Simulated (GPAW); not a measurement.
Runs of GPAW 26.7.0 on Au. It takes space group Fm-3m (No. 225, cubic). The conventional cell has a = 4.070 Å, b = 4.070 Å, c = 4.070 Å, α = 90.00°, β = 90.00°, γ = 90.00°. Au (site symmetry m-3m) is surrounded by 12 Au at 2.88 Å. 

```tsv
task	level	potentials or basis	cell	k mesh	cutoff (eV)	smearing	maxiter	optimizer	fmax	max steps	target pressure	grid spacing	other keys	gap on the mesh (eV)	pressure (GPa)	relaxed volume (Å³/atom)
relaxation of cell and atoms	PBEsol+D4	PAW data sets generated in the run's folder for this functional, pw	relaxed to 5 GPa	11 × 11 × 11	600	fermi-dirac 0.05 eV	150	FIRE	0.05 eV/Å	40	5 GPa	-	-	none	5.3	-
single point	PBE	GPAW PAW data sets (gpaw-data 1.2.1), pw	as given	11 × 11 × 11	600	gaussian 0.019 eV	150	-	-	-	-	-	-	none	13.4	-
relaxation of cell and atoms	PBE+D4	GPAW PAW data sets (gpaw-data 1.2.1), pw	relaxed	11 × 11 × 11	600	fermi-dirac 0.05 eV	150	BFGS	0.01 eV/Å	100	-	-	-	none	0.1	17.53
single point	PBE	GPAW PAW data sets (gpaw-data 1.2.1), pw	as given	11 × 11 × 11	600	gaussian 0.018 eV	150	-	-	-	-	-	-	none	13.4	-
relaxation of cell and atoms	RPBE+D3(BJ)	the program's PAW data sets (release 1.2.1) made for this functional, pw	relaxed	11 × 11 × 11	600	fermi-dirac 0.05 eV	150	BFGS	0.01 eV/Å	100	-	-	-	none	-0.1	(a)
single point	PBE	GPAW PAW data sets (gpaw-data 1.2.1), pw	as given	11 × 11 × 11	600	gaussian 0.021 eV	150	-	-	-	-	-	-	none	13.4	-
single point	PBE	GPAW PAW data sets (gpaw-data 1.2.1), pw	as given	11 × 11 × 11	600	gaussian 0.024 eV	150	-	-	-	-	-	-	none	13.4	-
single point	PBE	GPAW PAW data sets (gpaw-data 1.2.1), pw	as given	18 × 18 × 18	600	fermi-dirac 0.05 eV	60	-	-	-	-	-	several, not listed	none	13.4	-
single point	PBE	GPAW PAW data sets (gpaw-data 1.2.1), pw	as given	11 × 11 × 11	600	gaussian 0.026 eV	150	-	-	-	-	-	-	none	13.4	-
phonons	PBE+D4	GPAW PAW data sets (gpaw-data 1.2.1), lcao:dzp	as given	11 × 11 × 11	-	fermi-dirac 0.05 eV	150	-	-	-	-	0.16 Å	-	none	-	-
single point	PBE	GPAW PAW data sets (gpaw-data 1.2.1), pw	as given	11 × 11 × 11	600	gaussian 0.022 eV	150	-	-	-	-	-	-	none	13.4	-
single point	PBE	GPAW PAW data sets (gpaw-data 1.2.1), pw	as given	11 × 11 × 11	1200	fermi-dirac 0.05 eV	50	-	-	-	-	-	several, not listed	none	13.4	-
```

Alike in all rows: no spin polarisation.

Question: Fill in the values left out.

Answer: (a) 15.19.

Caveats: with this Au data set, volumes or pressures lay over 1.5 % or 2 GPa off other programs in two to four cells of ten (some runs); pairwise dispersion overbinds metals, which lowers pressure and volume (some runs); the real-space grid changes only in steps as the cell moves (some runs); the real-space grid adds noise to forces (some runs); phonon bands are interpolated from a small supercell (some runs); the basis of atomic orbitals isn't converged, which shifts pressures, moduli and gaps (some runs).

A k mesh can miss the band edges, and the runs leave out spin-orbit coupling on Au.

A gap of «none» marks a metal or a gap under the smearing width.

Wall-clock times: PBE single point (7 runs), 11 to 36 s each; RPBE+D3(BJ) cell relaxation, 23 s; PBE+D4 cell relaxation, 34 s; PBEsol+D4 cell relaxation, 67 s; PBE+D4 phonon run, 7 min. They ran on one thread of Arm Neoverse V1. This isn't a like-for-like benchmark. The hosts were shared with other jobs, which can slow a run.
